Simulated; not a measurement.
## Calculated Al-27 NMR of the central transition for Al5C3N

Cell: a structure deposited in the COD, its atoms then relaxed with PBE in this cell.

Space group P6_3/mmc (No. 194); a = 3.2800, c = 21.5500 Å, γ = 120.00°.

| site | Wyckoff | site symmetry | x | y | z |
| --- | --- | --- | --- | --- | --- |
| Al1 | 4e | 3m. | 0.0000 | 0.0000 | 0.6528 |
| Al3 | 4f | 3m. | 0.3333 | 0.6667 | 0.5475 |
| Al9 | 2d | -6m2 | 0.3333 | 0.6667 | 0.7500 |
| C11 | 4f | 3m. | 0.3333 | 0.6667 | 0.6380 |
| C13 | 2a | -3m. | 0.0000 | 0.0000 | 0.5000 |
| N | 2b | -6m2 | 0.0000 | 0.0000 | 0.7500 |

One atom of each set is listed.

Computed with an electronic-structure code: DFT, PBE, plane waves and PAW, scalar-relativistic, 420 eV cutoff, Γ-centred 10×10×2 k-points, Fermi–Dirac smearing 0.02 eV.

Al-27 has I = 5/2 and Q = 146.6 mb (Pyykkö 2018); at 7.05 T its Larmor frequency is ν₀ = 78.3 MHz. Only the quadrupole interaction is simulated: positions count from each site's isotropic chemical shift, and shift anisotropy, dipolar and J coupling are left out.

Q: Simulate the second-order pattern (static powder, Gaussian broadening 3 kHz) of site Al3 (4 C at 1.95–2.15 Å).

A: The calculation gives C_Q = -12.9 MHz and η = 0.00, so ν_Q = 1.93 MHz and the centre of gravity lies at -162 ppm (-12.7 kHz).

(offset (kHz), height): (-46.34, 1), (-43.94, 29), (-41.55, 100), (-39.16, 78), (-36.76, 55), (-34.37, 45), (-31.98, 40), (-29.58, 37), (-27.19, 34), (-24.80, 33), (-22.40, 31), (-20.01, 30), (-17.62, 29), (-15.23, 28), (-12.83, 28), (-10.44, 28), (-8.05, 27), (-5.65, 27), (-3.26, 27), (-0.87, 26), (1.53, 22), (3.92, 22), (6.31, 23), (8.71, 24), (11.10, 26), (13.49, 28), (15.88, 32), (18.28, 39), (20.67, 55), (23.06, 71), (25.46, 21), (27.85, 0)

An axis of threefold or higher order runs through Al3, so V_zz lies along it and η is zero.

At this cell the principal stresses reach 8 GPa in size with PBE, which can matter for small gradients.

The relaxation (5 steps) took 1.8 min of wall time (1.8 min of CPU time) and 0.56 GiB at its peak, on 1 thread of Arm Neoverse V1 (aarch64; 8 cores open to the job, memory cap 2.5 GiB, no GPU), a shared host with a load of 0.6 a core.
